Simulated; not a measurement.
HgTe on a mismatched substrate

Theory: DFT r2SCAN, scalar-relativistic, plane waves, PAW. (500 eV cutoff, 6×6×4 k-mesh, Gaussian smearing of 0.02 eV, no spin polarisation)

The relaxed crystal:

```
CELL_PARAMETERS angstrom
4.67503 0.00000 0.00000
-2.33751 4.04869 0.00000
0.00000 0.00000 10.38607
ATOMIC_POSITIONS crystal
Hg 0.30897 0.30897 0.00000
Hg 0.00000 0.69103 0.66667
Hg 0.69103 0.00000 0.33333
Te 0.48891 0.48891 0.50000
Te 0.00000 0.51109 0.16667
Te 0.51109 0.00000 0.83333
```

The a-b plane is strained alike in both directions, as on a substrate, while c and the atoms relax within the symmetry that the strain leaves. Stress is positive in compression; energies are free energies at the smearing used, per atom.

Spin–orbit coupling is left out, which can shift energies with elements as heavy as these.

```tsv
strain (%)	c (Å)	σ in plane (GPa)	ΔE (meV/atom)
-3.0	10.5699	0.94	5.21
-2.0	10.5035	0.57	2.19
-1.0	10.4450	0.27	0.52
+0.0	10.3861	0.00	0.00
+1.0	10.3372	-0.21	0.42
+2.0	10.2932	-0.38	1.63
+3.0	10.2497	-0.52	3.48
```

Question: Get the biaxial modulus twice, from the stresses and from the energies of the innermost pair.

Answer: From stress: M = −Δσ/Δε = (0.27 − (-0.21)) / 0.020 = 24 GPa. Two in-plane directions each store σε/2, so the energy density is Mε²: M = (mean ΔE)/(V ε²) = 0.47 meV / (32.764 Å³ × 0.010²) × 0.16022 GPa Å³/meV = 23 GPa. The two differ by 3 %: energies of a few meV carry noise.

Question: How well does Mε², with M from the stresses, predict the outermost points?

Answer: 4.4 meV predicted against 5.2 computed at -3.0 %; 4.4 meV predicted against 3.5 computed at +3.0 %. Compression costs more than stretching, the usual sign of bonds that stiffen as they shorten.

Question: How does c respond, and up to what thickness can a film with 1 % or 2 % misfit stay coherent on a thick substrate?

Answer: c answers with ε_c = −0.52 ε. In an isotropic solid that ratio is 2ν/(1 − ν), so ν = r/(2 + r) = 0.21. A film of thickness h stores Mε²h per area, 2.4 mJ/m² per nm at 1 %. The Matthews–Blakeslee balance for pure edge misfit dislocations, h = b/(8πf(1 + ν)) × (ln(h/b) + 1), with b taken as the in-plane vector a = 4.68 Å, solved by iteration, gives 5.3 nm at f = 1 % and 1.8 nm at 2 %. This is an isotropic estimate in which the moduli cancel; the real Burgers vector, glide system, anisotropy and slow kinetics can shift it by a factor of a few, mostly upward.

This form isn't the usual stable structure of the compound.

Run times: 14 of the runs behind this (inputs of 6 atoms) took 46 s to 3.4 min of wall time each (median 77 s), on one thread of AMD EPYC 9R45 (Zen 5) or Arm Neoverse V2. Of these: r2SCAN single point, 46 s; r2SCAN cell relaxation (6 runs), 92 s to 1.9 min each. Launch command: `dft run input.yaml --threads 1 --pin off --max-ram 2560MiB --backend cpu --events-out ev --progress --plain --runs-dir out`. Each time covers all that its run computed. The hosts were shared, and the program was a development build.
